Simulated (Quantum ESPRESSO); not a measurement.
**CuPt under changes of volume**

One of the cells (13.644 Å³/atom); the others are scaled copies at fixed shape and fractional positions:

```
Pt Cu
1.0
     1.36230    0.78652    4.24445
    -1.36230    0.78652    4.24445
     0.00000   -1.57305    4.24445
Pt Cu
1 1
Direct
  0.50000 0.50000 0.50000
  0.00000 0.00000 0.00000
```

The cell comes from a database or a generator and needn't be the stable form of this composition.

```yaml
Program: Quantum ESPRESSO 7.5
Functional: LDA
Potentials_or_basis: GBRV 1.5 LDA
Cutoff: 762 eV
Density_cutoff: 6095 eV
k_mesh: 11 × 11 × 11
Occupations: fermi-dirac, width 0.05 eV
Spin: no spin polarisation
```

```csv
volume (Å³/atom),energy over the lowest point (meV/atom),pressure (GPa)
12.825,?,?
13.098,0.00,-0.9
13.371,4.86,-5.7
13.644,17.45,-9.9
13.916,36.81,-13.6
14.189,62.12,-16.9
14.462,92.67,-19.7
```

Problem. What does the run at 12.825 Å³/atom give?

Solution. Energy over the lowest point 3.95 meV/atom; pressure 4.8 GPa.

Worked out: A Birch-Murnaghan fit of order 3 (a polynomial in V^(-2/3)) to the other rows has its minimum at 13.08 Å³/atom, just outside them, with B0 = V·E''(V) = 251 GPa and B' = 5.3 at fixed shape and positions, which overstates the stiffness. It gives 4.01 meV/atom at 12.825 Å³/atom, against the run's 3.95, and -dE/dV = 5.2 GPa, against 4.8.

Energies are extrapolated to zero smearing.

Time and hardware: 7 timed runs behind this (LDA single point; inputs of 2 atoms) took 62 s to 1.9 min of wall time each (median 97 s), on 2 MPI ranks of Arm Neoverse V2. Launch command: `OMP_NUM_THREADS=1 mpirun -n 2 pw.x -nk 2 -in pw.in > pw.out`. The hosts were shared with other jobs.
